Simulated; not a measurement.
The cell is Li2Si2O5 (Ccc2) from a database of computed structures; cell and atoms were relaxed with r2SCAN. Space group Ccc2 (No. 37), orthorhombic; a = 5.805 Å, b = 14.632 Å, c = 4.779 Å in the conventional setting, 11.27 Å³ an atom. Around Li lie 4 O at 1.93–2.04 Å; around Si lie 4 O at 1.58–1.66 Å; around O lie 1 Si at 1.58 Å and 3 Li at 1.93–1.94 Å; around O lie 2 Si at 1.62 Å; around O lie 2 Si at 1.65–1.66 Å and 1 Li at 2.04 Å.

```
Li Si O
1.0
     2.90247   -7.31612    0.00000
     2.90247    7.31612    0.00000
     0.00000    0.00000    4.77863
Li Si O
4 4 10
Direct
  0.09451 0.20909 0.59600
  0.20909 0.09451 0.09600
  0.79091 0.90549 0.09600
  0.90549 0.79091 0.59600
  0.19637 0.49217 0.09397
  0.80363 0.50783 0.09397
  0.50783 0.80363 0.59397
  0.49217 0.19637 0.59397
  0.75966 0.90223 0.49882
  0.90223 0.75966 0.99882
  0.50000 0.00000 0.53579
  0.24034 0.09777 0.49882
  0.00000 0.50000 0.03579
  0.54323 0.26836 0.92964
  0.26836 0.54323 0.42964
  0.73164 0.45677 0.42964
  0.45677 0.73164 0.92964
  0.09777 0.24034 0.99882
```

4 runs of the program on this cell differ in the functional (and in the settings that go with it). Levels are in eV from each run's valence top; v1 is the last filled band, c1 the first empty one.

Run A, mean stress 0.0 GPa (compression positive):
```tsv
point	v5	v3	v1	c1	c2	c3
Γ	-0.80	-0.38	-0.11	7.13	10.05	10.76
Y	-0.51	-0.48	-0.04	7.94	8.59	10.53
C₀	-0.74	-0.33	0.00	8.84	8.93	9.91
Z	-0.87	-0.36	-0.03	9.39	9.39	10.37
A₀	-0.71	-0.36	-0.19	9.74	9.74	10.41
T	-0.81	-0.17	-0.13	9.64	9.64	10.04
```

Run B, mean stress +4.8 GPa (compression positive):
```tsv
point	v5	v3	v1	c1	c2	c3
Γ	-0.76	-0.38	-0.10	5.40	8.13	8.97
Y	-0.48	-0.46	-0.04	6.18	6.80	8.67
C₀	-0.70	-0.33	0.00	7.03	7.11	8.11
Z	-0.83	-0.33	-0.03	7.56	7.56	8.51
A₀	-0.69	-0.35	-0.18	7.93	7.93	8.56
T	-0.79	-0.16	-0.13	7.80	7.80	8.20
```

Run C, mean stress -0.1 GPa (compression positive):
```tsv
point	v5	v3	v1	c1	c2	c3
Γ	-0.81	-0.38	-0.11	7.89	10.83	11.53
Y	-0.51	-0.49	-0.04	8.71	9.36	11.31
C₀	-0.75	-0.33	0.00	9.61	9.71	10.68
Z	-0.88	-0.36	-0.03	10.16	10.16	11.14
A₀	-0.71	-0.36	-0.19	10.51	10.51	11.19
T	-0.82	-0.17	-0.13	10.42	10.42	10.82
```

Run D, mean stress 0.0 GPa (compression positive):
```tsv
point	v5	v3	v1	c1	c2	c3
Γ	-0.77	-0.37	-0.10	5.95	8.86	9.48
Y	-0.48	-0.47	-0.04	6.76	7.40	9.43
C₀	-0.71	-0.32	0.00	7.64	7.74	8.70
Z	-0.84	-0.34	-0.03	8.19	8.19	9.22
A₀	-0.68	-0.35	-0.18	8.55	8.55	9.23
T	-0.79	-0.16	-0.13	8.45	8.45	8.84
```

Task: Match the runs to PBE, r2SCAN, HSE06, PBE0.

Result: A is HSE06, B is PBE, C is PBE0, D is r2SCAN. In order of the gap: PBE 5.40, r2SCAN 5.95, HSE06 7.13, PBE0 7.89 eV.

Calculated for a static, non-magnetic cell.

The stress of a hybrid is loosely converged in these runs.

The meshes of the hybrids are coarse, so their gaps aren't converged to the digits shown.

Wall-clock times with 18 atoms in the input: r2SCAN single point, 12 s; PBE band structure, 15 s; r2SCAN relaxation, 20 s; PBE relaxation, 25 s; HSE06 single point, 2 min; PBE0 single point, 2.3 min. They ran on one NVIDIA H100 GPU, with 2 threads of AMD EPYC 7R13 (Zen 3). Each time covers all that its run computed. The hosts were shared, so the times are rough. The program was a development build.
